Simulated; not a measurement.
**¹⁷O NMR of the central transition in BaZrB₂O₆**

Cell: a structure deposited in the COD, its atoms then relaxed with PBE in this cell.

Space group R-3c:H (No. 167); a = 5.1670, c = 33.9130 Å, γ = 120.00°.

| site | Wyckoff | site symmetry | x | y | z |
| --- | --- | --- | --- | --- | --- |
| Ba | 6a | 32 | 0.0000 | 0.0000 | 0.7500 |
| Zr | 6b | -3. | 0.0000 | 0.0000 | 0.0000 |
| B | 12c | 3. | 0.0000 | 0.0000 | 0.8692 |
| O | 36f | 1 | 0.2125 | 0.2991 | 0.1300 |

One atom of each set is listed; the run and its k-mesh use a cell of 20 atoms with edges of 11.69, 11.69, 11.69 Å.

All values are calculated (DFT, PBE, plane waves and PAW, scalar-relativistic, 420 eV cutoff, Γ-centred 5×5×5 k-points, Fermi–Dirac smearing 0.02 eV), not measured.

¹⁷O has I = 5/2 and Q = -25.58 mb (Pyykkö 2018); at 14.1 T its Larmor frequency is ν₀ = 81.4 MHz. Only the quadrupole interaction is simulated: positions count from each site's isotropic chemical shift, and J coupling is left out, as are shift anisotropy and dipolar coupling, which fast spinning averages.

Q: Simulate the second-order pattern (fast magic-angle spinning, Gaussian broadening 0.08 kHz) of site O (1 B at 1.38 Å, 1 Zr at 2.09 Å, angle 136°; also 2 Ba at 2.76–3.31 Å).

A: The calculation gives C_Q = 3.26 MHz and η = 0.98, so ν_Q = 0.489 MHz and the centre of gravity lies at -12.7 ppm (-1.04 kHz).

offset (kHz), height and a bar:
```
   -2.391          0 
   -2.281          6 ##
   -2.172         16 #####
   -2.062         17 #####
   -1.953         18 #####
   -1.844         19 ######
   -1.734         20 ######
   -1.625         22 #######
   -1.515         24 #######
   -1.406         28 ########
   -1.296         50 ###############
   -1.187         89 ###########################
   -1.077        100 ##############################
   -0.968         64 ###################
   -0.859         50 ###############
   -0.749         43 #############
   -0.640         38 ###########
   -0.530         34 ##########
   -0.421         31 #########
   -0.311         29 #########
   -0.202         27 ########
   -0.093         25 #######
    0.017          9 ###
    0.126          0
```

Without spin–orbit coupling (the program notes it for Zr) the gradients can shift by some per cent, and by up to a factor of two, as the program warns.

The relaxation (6 steps) took 4.8 min of wall time (4.8 min of CPU time) and 0.74 GiB at its peak, on 1 thread of Arm Neoverse V1 (aarch64; 8 cores open to the job, memory cap 3.0 GiB, no GPU), a shared host with a load of 0.4 a core.
